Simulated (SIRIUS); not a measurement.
# ZrSe2 (P-3m1) in SIRIUS: equation of state

How stiff is ZrSe2 in PBEsol, and what volume does it want? The cell is scaled to several volumes.

Everything below comes from runs of SIRIUS 7.12.0. Logs are shortened: lines on timing, memory, paths and dates and some standing lists are left out, and cuts for length are marked. The log counts tension as positive stress, the text compression.

## Step 1: The structure

Symmetry: P-3m1, No. 164, trigonal system. The conventional cell has a = 3.798 Å, b = 3.798 Å, c = 6.192 Å, α = 90.00°, β = 90.00°, γ = 120.00°. Around Zr (site symmetry -3m) lie 6 Se at 2.68 Å. Se (site symmetry 3m) has 3 Zr at 2.68 Å as nearest neighbours.

## Step 2: Single point, PBEsol, 24.24 Å³/atom (volume scaled by 0.94)

The input, sirius.json:

```json
{
  "control": {
    "processing_unit": "cpu",
    "verbosity": 2,
    "num_bands_to_print": 32,
    "print_forces": true,
    "print_stress": true
  },
  "parameters": {
    "electronic_structure_method": "pseudopotential",
    "xc_functionals": ["XC_GGA_X_PBE_SOL", "XC_GGA_C_PBE_SOL"],
    "gk_cutoff": 9.3,
    "pw_cutoff": 18.6,
    "ngridk": [8, 8, 5],
    "shiftk": [0, 0, 0],
    "smearing": "fermi_dirac",
    "smearing_width": 0.0018374661,
    "num_bands": 32,
    "num_mag_dims": 0,
    "num_dft_iter": 100,
    "energy_tol": 1e-08,
    "density_tol": 1e-06
  },
  "iterative_solver": {
    "type": "davidson",
    "min_tolerance": 1e-10
  },
  "mixer": {
    "type": "anderson",
    "beta": 0.7,
    "max_history": 8
  },
  "settings": {
    "tol_ne": 1e-10,
    "pseudo_grid_cutoff": 6.5
  },
  "unit_cell": {
    "lattice_vectors": [
      [7.030665652724, 0.0, 0.0],
      [-3.515332826456, 6.088735060797, 0.0],
      [0.0, 0.0, 11.462317462329]
    ],
    "atom_coordinate_units": "lattice",
    "atom_types": ["Zr", "Se"],
    "atom_files": {
      "Zr": "Zr.json",
      "Se": "Se.json"
    },
    "atoms": {
      "Zr": [
        [0.0, 0.0, 0.0]
      ],
      "Se": [
        [0.6666666667, 0.3333333333, 0.75],
        [0.3333333333, 0.6666666667, 0.25]
      ]
    }
  }
}
```

Potentials or basis: PseudoDojo 0.4.1 PBEsol standard (scalar relativistic).

Started as:

```sh
upf_to_json Zr.upf
upf_to_json Se.upf
OMP_NUM_THREADS=4 sirius.scf --input=sirius.json --output=out.json --task=0
```

Standard output:

```text
[info] SIRIUS version : 7.12.0
[info] number of MPI ranks           : 1
[info] MPI grid                      : 1 1
[info] maximum number of OMP threads : 4
[fft] FFT context for density and potential
[fft] =====================================
[fft]   comm size                             : 1
[fft]   plane wave cutoff                     : 18.6
[fft]   grid size                             : 45 45 72   total : 145800
[fft]   grid limits                           : -22 22   -22 22   -35 36
[fft]   number of G-vectors within the cutoff : 26644
[fft]   local number of G-vectors             : 26644
[fft]   number of G-shells                    : 2669
[fft] FFT context for coarse grid
[fft] =====================================
[fft]   comm size                             : 1
[fft]   plane wave cutoff                     : 18.6
[fft]   grid size                             : 45 45 72   total : 145800
[fft]   grid limits                           : -22 22   -22 22   -35 36
[fft]   number of G-vectors within the cutoff : 26644
[fft]   local number of G-vectors             : 26644
[fft]   number of G-shells                    : 2669
[unit cell] lattice vectors
[unit cell]   a1 :       7.0306656527      0.0000000000      0.0000000000
[unit cell]   a2 :      -3.5153328265      6.0887350608      0.0000000000
[unit cell]   a3 :       0.0000000000      0.0000000000     11.4623174623
[unit cell] reciprocal lattice vectors
[unit cell]   b1 :       0.8936828485      0.5159680331     -0.0000000000
[unit cell]   b2 :       0.0000000000      1.0319360663      0.0000000000
[unit cell]   b3 :       0.0000000000     -0.0000000000      0.5481601193
[unit cell] unit cell volume :       490.67728648 [a.u.^3]
[unit cell] 1/sqrt(omega)    :         0.04514421
[unit cell] MT volume        :         0.00000000 ( 0.00%)
[unit cell] IT volume        :       490.67728648 (100.00%)
[unit cell] number of atom types : 2
[unit cell] type id : 0 symbol : Zr mt_radius :  16.030000 num_atoms : 1
[unit cell] type id : 1 symbol : Se mt_radius :  11.970000 num_atoms : 2
[unit cell] total number of atoms : 3
[unit cell] number of symmetry classes : 2
[unit cell] number of PAW atoms : 0
[unit cell] atom id  type id  class id             position                      vector_field
[unit cell] ------------------------------------------------------------------------------------------
[unit cell]      0        0        0      0.00000   0.00000   0.00000      0.00000   0.00000   0.00000
[unit cell]      1        1        1      0.66667   0.33333   0.75000      0.00000   0.00000   0.00000
[unit cell]      2        1        1      0.33333   0.66667   0.25000      0.00000   0.00000   0.00000
[unit cell] atom id         position (Cartesian, a.u.)
[unit cell] ---------------------------------------------
[unit cell]      0       0.000000    0.000000    0.000000
[unit cell]      1       3.515333    2.029578    8.596738
[unit cell]      2      -0.000000    4.059157    2.865579
[unit cell] class id : 0 atom id : 0
[unit cell] class id : 1 atom id : 1 2
[unit cell] minimum bond length:     4.968732
[unit cell] total number of pseudo wave-functions: 28
[sym] space group number   : 164
[sym] international symbol : P-3m1
[sym] Hall symbol          : -P 3 2"
[sym] space group transformation matrix :
[sym]   1.0000  0.0000  0.0000
[... 296 lines left out ...]
[diagonalize] ik:    4   -1.443916   -1.367119   -1.367114   -1.367085   -1.366927   -1.366660   -1.366658   -1.366653   -1.366633   -1.366519   -1.366513   -0.644811   -0.638643   -0.637633   -0.093917   -0.080833    0.181824    0.249067    0.257004    0.264967    0.279112    0.311225    0.382432    0.461000    0.475276    0.550042    0.564073    0.581356    0.640160    0.677333    0.689172    0.732850
[diagonalize] ...
[diagonalize] ik:   35   -1.443916   -1.367121   -1.367108   -1.367096   -1.366920   -1.366662   -1.366654   -1.366649   -1.366639   -1.366517   -1.366514   -0.644064   -0.638692   -0.638367   -0.094160   -0.080329    0.189353    0.221408    0.259828    0.268944    0.295210    0.310749    0.397083    0.453748    0.468931    0.525439    0.573475    0.583407    0.623568    0.664141    0.719185    0.731669
[diagonalize] ik:   36   -1.443916   -1.367119   -1.367105   -1.367099   -1.366921   -1.366661   -1.366656   -1.366650   -1.366638   -1.366517   -1.366514   -0.644064   -0.638692   -0.638366   -0.095556   -0.078607    0.188091    0.217622    0.257571    0.271475    0.297220    0.319198    0.392571    0.458161    0.469061    0.524136    0.556930    0.587600    0.612881    0.678463    0.705070    0.760498
[diagonalize] ik:   37   -1.444030   -1.367116   -1.367108   -1.367100   -1.366973   -1.366665   -1.366655   -1.366652   -1.366641   -1.366522   -1.366519   -0.642088   -0.639278   -0.637630   -0.098847   -0.087905    0.205122    0.219124    0.263647    0.271766    0.298166    0.328136    0.401352    0.443274    0.473583    0.514297    0.527830    0.614123    0.631288    0.700113    0.706273    0.747526
[diagonalize] ik:   38   -1.443916   -1.367118   -1.367107   -1.367101   -1.366918   -1.366661   -1.366652   -1.366649   -1.366642   -1.366517   -1.366515   -0.643020   -0.639516   -0.638620   -0.090369   -0.084455    0.206384    0.212703    0.259343    0.267762    0.282421    0.304826    0.421514    0.434700    0.467654    0.521186    0.558525    0.625010    0.648805    0.682496    0.690456    0.743257
[diagonalize] ik:   39   -1.443869   -1.367117   -1.367107   -1.367103   -1.366895   -1.366656   -1.366655   -1.366648   -1.366643   -1.366515   -1.366514   -0.643062   -0.640540   -0.638445   -0.088363   -0.081284    0.204254    0.217704    0.245272    0.268335    0.281810    0.295998    0.418802    0.450987    0.455509    0.532265    0.567398    0.616151    0.651662    0.670094    0.706129    0.734654
[find] Charges and magnetic moments
[find] --------------------------------------------------------------------------------
[find] total charge          : 44.000000
[find] Energy
[find] --------------------------------------------------------------------------------
[find] valence_eval_sum               :     -31.26826580
[find] <rho|V^{XC}>                   :     -42.22758125
[find] <rho|E^{XC}>                   :     -57.96151346
[find] <mag|B^{XC}>                   :       0.00000000
[find] <rho|V^{H}>                    :     167.53921407
[find] one-electron contribution      :    -156.57989862 (Ha),    -313.15979723 (Ry)
[find] hartree contribution           :      83.76960703
[find] xc contribution                :     -57.96151346
[find] ewald contribution             :    -162.18931198
[find] PAW contribution               :       0.00000000
[find] smearing (-TS)                 :      -0.00004230
[find] SCF correction                 :       0.00000346
[find] Total energy                   :    -292.96111357 (Ha),    -585.92222713 (Ry)
[find] Free energy (E-TS)             :    -292.96115586 (Ha),    -585.92231173 (Ry)
[find] band gap (eV)                  :       0.27955135
[find] Efermi                         :       0.36908706
[find] iteration : 12, RMS (target) : 9.3769e-07 (1.0000e-06) , energy difference (target) : -4.7770e-09 (1.0000e-08)
[find] bands are converged : true
[find] iterative solver converged : false
[find] converged after 13 SCF iterations!
[find] Charges and magnetic moments
[find] --------------------------------------------------------------------------------
[find] total charge          : 44.000000
[find] Energy
[find] --------------------------------------------------------------------------------
[find] valence_eval_sum               :     -31.26826580
[find] <rho|V^{XC}>                   :     -42.22758125
[find] <rho|E^{XC}>                   :     -57.96151346
[find] <mag|B^{XC}>                   :       0.00000000
[find] <rho|V^{H}>                    :     167.53921407
[find] one-electron contribution      :    -156.57989862 (Ha),    -313.15979723 (Ry)
[find] hartree contribution           :      83.76960703
[find] xc contribution                :     -57.96151346
[find] ewald contribution             :    -162.18931198
[find] PAW contribution               :       0.00000000
[find] smearing (-TS)                 :      -0.00004230
[find] SCF correction                 :       0.00000346
[find] Total energy                   :    -292.96111357 (Ha),    -585.92222713 (Ry)
[find] Free energy (E-TS)             :    -292.96115586 (Ha),    -585.92231173 (Ry)
[find] band gap (eV)                  :       0.27955135
[find] Efermi                         :       0.36908706
[ground_state] === stress tensor components [kbar] ===
[ground_state] === stress_kin ===
[ground_state] -68377.462951   -0.000001    0.000000
[ground_state]    -0.000001-68377.462950    0.000000
[ground_state]     0.000000    0.000000-68431.113139
[ground_state] === stress_har ===
[ground_state] -19653.781302   -0.000000    0.000000
[ground_state]    -0.000000-19653.781301    0.000000
[ground_state]     0.000000    0.000000-10920.696852
[ground_state] === stress_ewald ===
[ground_state] 28496.666060    0.000000    0.000000
[ground_state]     0.00000028496.666060    0.000000
[ground_state]     0.000000    0.00000040255.385303
[ground_state] === stress_vloc ===
[ground_state] 13563.621840    0.000000    0.000000
[ground_state]     0.00000013563.621840    0.000000
[ground_state]     0.000000    0.000000-6899.127193
[ground_state] === stress_xc ===
[ground_state] -9256.378041   -0.000000    0.000000
[ground_state]    -0.000000-9256.378041    0.000000
[ground_state]     0.000000    0.000000-9254.427719
[ground_state] === stress_core ===
[ground_state] 17762.064044    0.000000   -0.000000
[ground_state]     0.00000017762.064044    0.000000
[ground_state]    -0.000000    0.00000017763.335075
[ground_state] === stress_nonloc ===
[ground_state] 37428.641327    0.000001    0.000000
[ground_state]     0.00000137428.641327    0.000000
[ground_state]     0.000000    0.00000037433.943256
[ground_state] === stress_us_nl ===
[ground_state] 37428.641327    0.000001    0.000000
[ground_state]     0.00000137428.641327    0.000000
[ground_state]     0.000000    0.00000037433.943256
[ground_state] === stress_total ===
[ground_state]   -36.629021   -0.000000    0.000000
[ground_state]    -0.000000  -36.629021    0.000000
[ground_state]     0.000000    0.000000  -52.701269
[ground_state] ==== total Forces in Ha/bohr =====
[ground_state] atom:    0, force:       0.0000000      0.0000000      0.0000000
[ground_state] atom:    1, force:      -0.0000000     -0.0000000     -0.0156981
[ground_state] atom:    2, force:       0.0000000      0.0000000      0.0156981
[ground_state] ==== ultrasoft contribution from Qij =====
[ground_state] atom:    0, force:       0.0000000      0.0000000      0.0000000
[ground_state] atom:    1, force:       0.0000000      0.0000000      0.0000000
[ground_state] atom:    2, force:       0.0000000      0.0000000      0.0000000
[ground_state] ==== non-local contribution from Beta-projector =====
[ground_state] atom:    0, force:       0.0000000      0.0000000      0.0000000
[ground_state] atom:    1, force:      -0.0000000      0.0000000      0.2427551
[ground_state] atom:    2, force:       0.0000000      0.0000000     -0.2427551
[ground_state] ==== contribution from local potential =====
[ground_state] atom:    0, force:       0.0000000      0.0000000      0.0000000
[ground_state] atom:    1, force:      -0.0000000      0.0000000     10.1969474
[ground_state] atom:    2, force:       0.0000000      0.0000000    -10.1969474
[ground_state] ==== contribution from core density =====
[ground_state] atom:    0, force:       0.0000000      0.0000000      0.0000000
[ground_state] atom:    1, force:       0.0000000     -0.0000000     -0.0089707
[ground_state] atom:    2, force:       0.0000000      0.0000000      0.0089707
[ground_state] ==== Ewald forces from ions =====
[ground_state] atom:    0, force:       0.0000000      0.0000000      0.0000000
[ground_state] atom:    1, force:      -0.0000000      0.0000000    -10.4464234
[ground_state] atom:    2, force:      -0.0000000      0.0000000     10.4464234
[~DFT_ground_state] local op. applied: 36282
[~DFT_ground_state] evp. work count: 4625.85
[~DFT_ground_state] number of iterative solver steps: 1603
```

Run time: 52 s. Hardware: 4 threads of Intel Xeon 6975P-C (Granite Rapids), shared host; peak memory 0.87 GiB.

Results:

```
Free energy            : -7971.8792 eV
Pressure               : 4.2 GPa
Largest force          : 0.807 eV/Å
Band gap on the k mesh : 0.28 eV
```

Caveat: an odd mesh through Γ misses points on the zone boundary, where band edges often lie; this functional lacks dispersion, which binds the layers, so the pressure and a relaxed spacing across them are unreliable.

## Step 3: Single point, PBEsol, 24.75 Å³/atom (volume scaled by 0.96)

Changes to sirius.json since step 2:

```diff
@@ -38,5 +38,5 @@
     "lattice_vectors": [
-      [7.030665652724, 0.0, 0.0],
-      [-3.515332826456, 6.088735060797, 0.0],
-      [0.0, 0.0, 11.462317462329]
+      [7.080179013958, 0.0, 0.0],
+      [-3.540089507073, 6.131614889581, 0.0],
+      [0.0, 0.0, 11.543040667372]
     ],
```

Potentials or basis: PseudoDojo 0.4.1 PBEsol standard (scalar relativistic).

Started as:

```sh
upf_to_json Zr.upf
upf_to_json Se.upf
OMP_NUM_THREADS=4 sirius.scf --input=sirius.json --output=out.json --task=0
```

Wall time 51 s (4 threads of Intel Xeon 6975P-C (Granite Rapids), shared host); peak memory 0.89 GiB.

It converged, with:

```yaml
Free_energy: -7971.9100 eV
Pressure: 2.2 GPa
Largest_force: 0.548 eV/Å
Band_gap_on_the_k_mesh: 0.31 eV
```

Caveat: an odd mesh through Γ misses points on the zone boundary, where band edges often lie; this functional lacks dispersion, which binds the layers, so the pressure and a relaxed spacing across them are unreliable.

[end of part 1 of 2]
